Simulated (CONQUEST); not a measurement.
# BaO (Fm-3m) in CONQUEST: reference runs

How does BaO come out in PBE? The cell is run as given and disturbed.

All numbers are computed with CONQUEST 1.3; they aren't measurements. Logs are shortened: lines on timing, memory, paths and dates and some standing lists are left out, and cuts for length are marked.

## (1) The structure

Symmetry: Fm-3m, No. 225, cubic system. The conventional cell has a = 5.500 Å, b = 5.500 Å, c = 5.500 Å, α = 90.00°, β = 90.00°, γ = 90.00°. Ba (site symmetry m-3m) is surrounded by 6 O at 2.75 Å. Around O (site symmetry m-3m) lie 6 Ba at 2.75 Å.

## (2) Single point, PBE

Conquest_input

```
IO.Title BaO
IO.Coordinates coords.dat
IO.FractionalAtomicCoords T
IO.Iprint 2
IO.Iprint_init 1
General.NumberOfSpecies 2
General.PseudopotentialType hamann
AtomMove.TypeOfRun static
AtomMove.FullStress T
Grid.GridCutoff 150
DM.SolutionMethod diagon
Diag.MPMesh T
Diag.GammaCentred T
Diag.MPMeshX 7
Diag.MPMeshY 7
Diag.MPMeshZ 5
Diag.kT 0.00183747
minE.SCTolerance 1e-6
SC.MaxIters 100
IO.AtomChargeOutput T
IO.DumpChargeDensity T
IO.DumpTotPot T
%block ChemicalSpeciesLabel
1 137.330 Ba
2 16.000 O
%endblock
```

coords.dat

```
    7.3493098661     0.0000000000     0.0000000000
    0.0000000000     7.3493098661     0.0000000000
    0.0000000000     0.0000000000    10.3934936854
4
  0.0000000000   0.0000000000   0.0000000000 1 T T T
  0.5000000000   0.5000000000   0.5000000000 1 T T T
  0.0000000000   0.0000000000   0.5000000000 2 T T T
  0.5000000000   0.5000000000   0.0000000000 2 T T T
```

Potentials or basis: PseudoDojo NC PBE, DZP, grid cutoff 150 Ha.

Command:

```console
> Conquest
```

What it wrote:

```text
Simulation cell dimensions:     7.3493 a0 x     7.3493 a0 x    10.3935 a0

      Atomic coordinates (a0)
         Atom         X         Y         Z  Species
            1    0.0000    0.0000    0.0000        1
            2    3.6747    3.6747    5.1967        1
            3    0.0000    0.0000    5.1967        2
            4    3.6747    3.6747    0.0000        2

         Monkhorst-Pack mesh:   7 x   7 x   5 gamma-centred
        This calculation includes non-local pseudopotentials,
         with a maximum core radius of     10.78210748

    Job title: BaO
    Job to be run: static calculation

    Ground state search:
      Support functions represented with PAO basis
      1:1 PAO to SF mapping
      Non-spin-polarised electrons
      Solving for the K matrix using diagonalisation
      Using Fermi-Dirac smearing

    Integration grid size:     48 x   48 x   60

    Integration grid spacing:  0.153 a0 x 0.153 a0 x 0.173 a0

    Number of species:  2
    --------------------------------------------------------
    |   #  mass (au)  Charge (e)  SF Rad (a0)  NSF  Label  |
    --------------------------------------------------------
    |   1    137.330      10.000       11.086   14  Ba     |
    |   2     16.000       6.000        5.197   13  O      |
    --------------------------------------------------------
          SCF tolerance:                 0.00000100
          SCF iterations:               100

    The functional used will be GGA PBE96

           radial cut-off to be used is taken to be max PAO cut-off radius for this species:   10.782107

           greatest ang. mom. for making density from PAOs:  2

           radial cut-off to be used is taken to be max PAO cut-off radius for this species:    4.914330

           greatest ang. mom. for making density from PAOs:  2
    Minimum blocs/proc is     2160. Maximum blocs/proc is     2160
    set_atom_dens: In set_atomic_density, electrons :      32.000000000000
 matrix_size & matrix_size_padH =           54          54

    Screened ion int: energy:     -64.151996194088 Ha

    new_SC_potl: Starting.  Tolerance:  0.10000E-05

    PulayMixSC: Starting Pulay mixing, A_up =  0.500 A_dn =  0.500
    PulayMixSC: Spin non-polarised calculation.
          Harris-Foulkes Energy            :       -89.588233845077113 Ha
          (TS=0 as O(N) or entropic contribution is negligible)
          DFT Total Energy                 :       -89.076226144153438 Ha
          Total number of electrons        :        32.000000000002579
    PulayMixSC: Pulay iteration     1 residual:              0.93594E-02
          Harris-Foulkes Energy            :       -89.547425214341985 Ha
          GroundState Energy (E-(1/2)TS)   :       -89.547553826112932 Ha
          Free Energy (E-TS)               :       -89.547682437883864 Ha
          DFT Total Energy                 :       -88.951331057766680 Ha
          Total number of electrons        :        32.000004475372272
    PulayMixSC: Pulay iteration     2 residual:              0.12345E-01
          Harris-Foulkes Energy            :       -89.433165288614958 Ha
          (TS=0 as O(N) or entropic contribution is negligible)
          DFT Total Energy                 :       -89.430993388229638 Ha
          Total number of electrons        :        31.999998071834408
    PulayMixSC: Pulay iteration     3 residual:              0.14263E-02
          Harris-Foulkes Energy            :       -89.450926438041932 Ha
          GroundState Energy (E-(1/2)TS)   :       -89.450926454806378 Ha
          Free Energy (E-TS)               :       -89.450926471570810 Ha
          DFT Total Energy                 :       -89.365301737651393 Ha
          Total number of electrons        :        31.999988928493444
    PulayMixSC: Pulay iteration     4 residual:              0.38303E-02
          Harris-Foulkes Energy            :       -89.432084910626685 Ha
          (TS=0 as O(N) or entropic contribution is negligible)
          DFT Total Energy                 :       -89.432073376181535 Ha
          Total number of electrons        :        31.999994052013026
    PulayMixSC: Pulay iteration     5 residual:              0.62621E-04
          Harris-Foulkes Energy            :       -89.432081548959815 Ha
          (TS=0 as O(N) or entropic contribution is negligible)
          DFT Total Energy                 :       -89.432078021561409 Ha
          Total number of electrons        :        31.999993561998288
    PulayMixSC: Pulay iteration     6 residual:              0.24657E-04
          Harris-Foulkes Energy            :       -89.432080787888182 Ha
          (TS=0 as O(N) or entropic contribution is negligible)
          DFT Total Energy                 :       -89.432080177700271 Ha
          Total number of electrons        :        31.999993394071886
    PulayMixSC: Pulay iteration     7 residual:              0.96029E-05
          Harris-Foulkes Energy            :       -89.432080633743979 Ha
          (TS=0 as O(N) or entropic contribution is negligible)
          DFT Total Energy                 :       -89.432080632281171 Ha
          Total number of electrons        :        31.999993387215856
    PulayMixSC: Pulay iteration     8 residual:              0.42023E-06
    PulayMixSC: Reached SCF tolerance of  0.42023E-06 after      8 iterations
      | Number of electrons      =        31.999993
      |* band energy as 2Tr[K.H] =       -22.123538822976755 Ha
      |  screened ion-ion energy =       -64.151996194088184 Ha
      |  Ha correction           =        -1.267297875668672 Ha
      |  XC correction           =        -1.889268874980172 Ha
      |* Harris-Foulkes energy   =       -89.432080633743979 Ha
      |* DFT total energy        =       -89.432080632281171 Ha
      |  estimated accuracy      =        -0.000000001462809 Ha

    force: Forces on atoms (Ha/a0)
    force:  Atom   X              Y              Z
    force:     1   0.0000000000   0.0000000000   0.0000000000
    force:     2  -0.0000000000  -0.0000000000  -0.0000000000
    force:     3   0.0000000000   0.0000000000   0.0000000000
    force:     4  -0.0000000000  -0.0000000000  -0.0000000000

    force: Maximum force :        0.00000000(Ha/a0) on atom         2 in z direction
    force: Force Residual:        0.00000000 Ha/a0
    force: Total stress:         -4.95277665     0.00000000     0.00000000 GPa
                             0.00000000    -4.95277665     0.00000000
                             0.00000000     0.00000000    -5.06715225
    force: Average pressure:      4.99090185 GPa

    force: Finished force
    get_E_and_F: Change in energy during last step of electronic optimisation:  0.15414E-06

    BIBLIOGRAPHY: Please consider citing the following references in the conquest.bib file

    CONQUEST:         Bowler2002pt, Miyazaki2004, Nakata2020
    Basis:            Bowler2019
    DM:               Bowler:2006xr
    Pseudopotentials: Hamann2013, Bowler2019
    XC functional:    Perdew1996
```

Run time: 79 s. Hardware: 1 thread of AMD EPYC 9R45 (Zen 5), shared host; peak memory 1.6 GiB.

What came out:

* Free energy: -2433.5709 eV
* Pressure: 5.0 GPa
* Band gap on the k mesh: 1.84 eV
* Mulliken charges: Ba +0.93; O -0.93 e

Levels at points of the mesh, in eV from the valence-band top:
```
           k point  band 13  band 14  band 15  band 16  band 17  band 18  band 19  band 20
(0.00, 0.00, 0.00)    -0.35    -0.16    -0.16     0.00     1.84     3.62     4.65     4.65
```

Caveat: Mulliken charges move with the basis; the box holds several primitive cells, so bands are folded and the points are those of the box's own zone; spin-orbit coupling is left out, which moves the levels of the heavy elements; an odd mesh through Γ misses points on the zone boundary, where band edges often lie; the basis of atomic orbitals isn't converged, which shifts pressures, moduli and gaps; the run breaks the cell's symmetry a little.

## (3) Single point, PBE (atoms moved at random, drawn with an rms of 0.05 Å)

Edit Conquest_input of step 2 so:

```diff
@@ -20,4 +20,2 @@
 IO.AtomChargeOutput T
-IO.DumpChargeDensity T
-IO.DumpTotPot T
 %block ChemicalSpeciesLabel
```

coords.dat

```
    7.3493098661     0.0000000000     0.0000000000
    0.0000000000     7.3493098661     0.0000000000
    0.0000000000     0.0000000000    10.3934936854
4
  0.0050710000   0.9886600000   0.9990760000 1 T T T
  0.5050710000   0.4886600000   0.4990760000 1 T T T
  0.0079630000   0.9985450000   0.5047750000 2 T T T
  0.5079630000   0.4985450000   0.0047750000 2 T T T
```

Potentials or basis: PseudoDojo NC PBE, DZP, grid cutoff 150 Ha.

Command:

```console
> Conquest
```

Run time: 78 s. Hardware: 1 thread of AMD EPYC 9R45 (Zen 5), shared host; peak memory 1.6 GiB.

It converged, with:

```yaml
Free_energy: -2433.5674 eV
Pressure: 4.9 GPa
Largest_force: 0.064 eV/Å
Band_gap_on_the_k_mesh: 1.86 eV
Mulliken_charges: Ba +0.93; O -0.93 e
```

Forces on the atoms (eV/Å):
```
Ba   0.006  0.048  0.041
Ba   0.006  0.048  0.041
O   -0.030 -0.043 -0.026
O   -0.030 -0.043 -0.026
```

Levels at points of the mesh, in eV from the valence-band top:
```
           k point  band 14  band 15  band 16  band 17  band 18  band 19
(0.00, 0.00, 0.00)    -0.18    -0.17     0.00     1.86     3.61     4.65
```

Caveat: Mulliken charges move with the basis; the box holds several primitive cells, so bands are folded and the points are those of the box's own zone; spin-orbit coupling is left out, which moves the levels of the heavy elements; an odd mesh through Γ misses points on the zone boundary, where band edges often lie; the basis of atomic orbitals isn't converged, which shifts pressures, moduli and gaps.
